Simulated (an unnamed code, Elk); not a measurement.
**unnamed-code LAPW against Elk on Te**

```
Te
1.0
     4.45800    0.00000    0.00000
    -2.22900    3.86074    0.00000
     0.00000    0.00000    5.92500
Te
3
Cartesian
  3.3212 0.0000 1.9750
  -1.6606 2.8763 3.9500
  0.5684 0.9845 0.0000
```

Atom numbers follow the list: Te1, Te2, Te3.

The cell is COD entry 1531230, as deposited and not checked against the literature; nothing was relaxed.

No spin–orbit coupling, which matters for the heavy atoms here.

All numbers are computed: DFT, PBE, all-electron LAPW, scalar-relativistic (unnamed code); DFT, PBE, all-electron APW+lo, Dirac cores, scalar-relativistic bands (Elk 11.2.3 with local patches).

For LAPW: a Γ-centred 9×9×6 k mesh, Fermi–Dirac smearing of 0.08 eV, basis error target 0.5 meV/atom, no spin polarisation. Elk uses a Γ-centred 9×9×6 k mesh, Fermi–Dirac smearing of 0.0272 eV, R·Kmax = 8 on the mean sphere radius, lmax = 10.

Levels are in eV from the valence-band top of each run, named by the unnamed code's filling and matched by band index.

Problem. Give the gap or its absence and band levels at some symmetry points as each program finds them.

Solution. Gap: 0.15 eV, indirect from the line L (0.5, 0, 0.5)–H (0.333, 0.333, 0.5) to H (0.333, 0.333, 0.5) (the direct gap is only 0.02 eV larger) (so small a gap may close at points that the mesh and path miss).
| quantity | unnamed code | Elk | difference |
| --- | --- | --- | --- |
| band gap (eV) | 0.152 | 0.124 | -0.028 |
| third level below zero at M (0.500, 0.000, 0.000) | -3.419 | -3.425 | -0.006 |
| highest filled level at M (0.500, 0.000, 0.000) | -0.902 | -0.908 | -0.006 |
| lowest empty level at M (0.500, 0.000, 0.000) | 1.061 | 1.048 | -0.013 |
| third empty level at M (0.500, 0.000, 0.000) | 3.173 | 3.172 | -0.001 |
| third level below zero at L (0.500, 0.000, 0.500) | -2.307 | -2.314 | -0.007 |
| highest filled level at L (0.500, 0.000, 0.500) | -0.243 | -0.244 | -0.001 |
| lowest empty level at L (0.500, 0.000, 0.500) | 0.823 | 0.801 | -0.022 |
| third empty level at L (0.500, 0.000, 0.500) | 2.609 | 2.598 | -0.011 |
| third level below zero at K (0.333, 0.333, 0.000) | -3.031 | -3.039 | -0.008 |
| highest filled level at K (0.333, 0.333, 0.000) | -2.528 | -2.532 | -0.004 |
| lowest empty level at K (0.333, 0.333, 0.000) | 2.918 | 2.905 | -0.013 |
| third empty level at K (0.333, 0.333, 0.000) | 3.355 | 3.347 | -0.008 |

Problem. How closely do the listed levels (all under 8 eV) agree, and where least?

Solution. On average within 8 meV; the largest difference is 22 meV, for the lowest empty level at L (0.500, 0.000, 0.500). Mesh, smearing or basis can differ between the runs, so the differences give a measure of numerical error and don't rank the programs.

Wall-clock with 3 atoms in the input: unnamed code, 2.4 min on one thread (processor not recorded). Time covers all that its run computed. Some hosts were shared, and the unnamed code was a development build.
